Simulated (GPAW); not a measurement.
Runs of GPAW 26.7.0 on Te. Symmetry: P3_121, No. 152, trigonal system. Conventional cell: a = 4.454 Å, b = 4.454 Å, c = 5.924 Å, α = 90.00°, β = 90.00°, γ = 120.00°. Te (site symmetry 2) has 2 Te at 2.86 Å as nearest neighbours. 

```csv
task,level,potentials or basis,cell,smearing,eigensolver,band path,band points,optimizer,fmax,gap on the mesh (eV),pressure (GPa),relaxed volume (Å³/atom),largest force (eV/Å)
band structure,BLYP,"PAW data sets generated in the run's folder for this functional, pw",as given,fermi-dirac 0.05 eV,davidson,"GMKGALHA,LM,KH",60,-,-,-,4.7,-,0.18
relaxation of cell and atoms,RPBE+D3(BJ),"the program's PAW data sets (release 1.2.1) made for this functional, pw",relaxed,fermi-dirac 0.05 eV,-,-,-,BFGS,0.02 eV/Å,none,0.0,20.17,0.02
relaxation of cell and atoms,RPBE+D4,"the program's PAW data sets (release 1.2.1) made for this functional, pw",relaxed,fermi-dirac 0.05 eV,-,-,-,LBFGS,0.02 eV/Å,0.48,0.0,30.49,-
relaxation of cell and atoms,BLYP,"PAW data sets generated in the run's folder for this functional, pw",relaxed,fermi-dirac 0.05 eV,davidson,-,-,BFGS,0.05 eV/Å,1.12,0.1,(a),0.01
band structure,r2SCAN,"GPAW PAW data sets (gpaw-data 1.2.1), pw",as given,fermi-dirac 0.05 eV,-,"GMKGALHA,LM,KH",60,-,-,-,(b),-,0.11
single point,PBE,"GPAW PAW data sets (gpaw-data 1.2.1), pw",as given,gaussian 0.012 eV,-,-,-,-,-,(c),1.1,-,0.11
```

Alike in all rows: no spin polarisation; k mesh 7 × 7 × 5; cutoff (eV) 600.

Fill in the values left out.

(a) 46.15; (b) 0.5; (c) 0.63.

Caveats: spin-orbit coupling is left out, which moves the levels of the heavy elements (some runs); the real-space grid changes only in steps as the cell moves (some runs); an odd mesh through Γ misses points on the zone boundary, where band edges often lie (some runs); the volume moved by over 15 % at a fixed basis, so the end points are rough (some runs); the volume moved by -41 % from the deposited cell, more than functionals usually miss (some runs); pairwise dispersion overbinds metals, which lowers pressure and volume (some runs); the volume moved by -10 % from the deposited cell, more than functionals usually miss (some runs).

A k mesh can miss the band edges, and the runs leave out spin-orbit coupling on Te.

A gap of «none» marks a metal or a gap under the smearing width.

Wall time of the runs with 3 atoms in the input: PBE single point, 66 s; BLYP band structure, 1.8 min; r2SCAN band structure, 7.1 min; RPBE+D4 cell relaxation, 11 min; BLYP cell relaxation, 18 min; RPBE+D3(BJ) cell relaxation, 21 min. They ran on one thread of Arm Neoverse V2. Each time covers all that its run computed. The hosts were shared with other jobs.
